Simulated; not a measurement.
CO on a (100) slab of ZnO (P6_3mc (No. 186)), 6 planes, outer planes ZnO (top) and ZnO (bottom), 1 a cell of 34.2 Å², relaxed and still whole (its atoms last):

```yaml
crystal:
  lattice:
    - [6.50949, 0.00000, 0.00000]
    - [0.00000, 5.25642, 0.00000]
    - [0.00000, 0.00000, 25.26825]
  atoms:
    - { symbol: Zn, position: [0.50000, 0.99838, 0.31660] }
    - { symbol: Zn, position: [0.00000, 0.99838, 0.31660] }
    - { symbol: O, position: [0.50000, 0.61952, 0.31660] }
    - { symbol: O, position: [0.00000, 0.61952, 0.31660] }
    - { symbol: Zn, position: [0.75000, 0.49838, 0.35379] }
    - { symbol: Zn, position: [0.25000, 0.49838, 0.35379] }
    - { symbol: O, position: [0.75000, 0.11952, 0.35379] }
    - { symbol: O, position: [0.25000, 0.11952, 0.35379] }
    - { symbol: Zn, position: [0.75000, 0.99838, 0.42815] }
    - { symbol: Zn, position: [0.25000, 0.99838, 0.42815] }
    - { symbol: O, position: [0.75000, 0.61952, 0.42815] }
    - { symbol: O, position: [0.25000, 0.61952, 0.42815] }
    - { symbol: Zn, position: [0.00169, 0.49659, 0.46337] }
    - { symbol: Zn, position: [0.49833, 0.49644, 0.46336] }
    - { symbol: O, position: [0.00021, 0.11815, 0.46474] }
    - { symbol: O, position: [0.49981, 0.11804, 0.46477] }
    - { symbol: Zn, position: [0.00070, 0.00007, 0.54193] }
    - { symbol: Zn, position: [0.49910, 0.99986, 0.54204] }
    - { symbol: O, position: [0.00270, 0.61918, 0.53933] }
    - { symbol: O, position: [0.49699, 0.61914, 0.53931] }
    - { symbol: Zn, position: [0.25001, 0.48009, 0.57469] }
    - { symbol: Zn, position: [0.74980, 0.46204, 0.56128] }
    - { symbol: O, position: [0.24990, 0.11743, 0.57742] }
    - { symbol: O, position: [0.75000, 0.11384, 0.57623] }
    - { symbol: C, position: [0.24555, 0.73873, 0.64162] }
    - { symbol: O, position: [0.23995, 0.83152, 0.68215] }
```

All numbers below come from an electronic-structure code, DFT PBE+D3(BJ), scalar-relativistic, plane waves, PAW. Settings: cutoff 420 eV, Γ-centred mesh 3×3×1 on the computed 26-atom cell, Gaussian smearing of 0.05 eV; no spin polarisation. The cell repeats along c with a dipole correction in the vacuum.

It binds with 0.54 eV a molecule against the clean slab and the free molecule (no zero-point or thermal terms); its shortest contact is C–Zn 2.17 Å. Take first-order desorption with no barrier to adsorption, no reaction on the face and an assumed prefactor of 10^13 s⁻¹.

Task: How long does a molecule stay at 573 K?

Result: τ = ν⁻¹·exp(E/k_BT) with k_BT = 0.0494 eV: E/k_BT = 10.9, so τ ≈ 6×10^-9 s. At about one hit a site a second (10⁻⁶ mbar) the coverage is near τ × 1 s⁻¹, so a layer needs roughly 2×10^2 mbar.

Task: Where does its peak lie in a desorption experiment heated at 5 K/s?

Result: The peak obeys E/(k_B·T_p²) = (ν/β)·exp(−E/k_BT_p). Solving gives T_p ≈ 207 K (E/k_BT_p = 30.2). An error of 0.1 eV in E moves it by about 38 K, and larger molecules have larger prefactors, which lowers it.

Task: Is this physisorption or chemisorption?

Result: The tightest contact, C–Zn 2.17 Å, is 1.10 times the sum of covalent radii, and deformation and lateral interaction add up to +0.15 eV. This is chemisorption.

The clean reference is an ideal cut relaxed in this small cell. Real faces with dangling bonds reconstruct or are passivated, and a lower clean face would weaken the binding, shorten τ and lower T_p.

Wall times, where recorded: PBE+D3(BJ) cell relaxation (4 atoms), 8.5 s on 8 threads; PBE+D3(BJ) single point (3 runs, 2 to 26 atoms), 1.2 to 14 s each on 4 threads; PBE+D3(BJ) relaxation (4 runs, 2 to 26 atoms), 44 s to 11 min each on 1 to 4 threads. They ran on various AMD EPYC, Arm Neoverse and Intel Xeon processors (where recorded). Launch command of the longest: `dft run input.yaml --threads 4 --pin off --max-ram 10240MiB --backend cpu --events-out ev --progress --plain --runs-dir out`. The times give a sense of scale, and aren't a controlled comparison. Some hosts were shared, so the times are rough. The program was a development build.
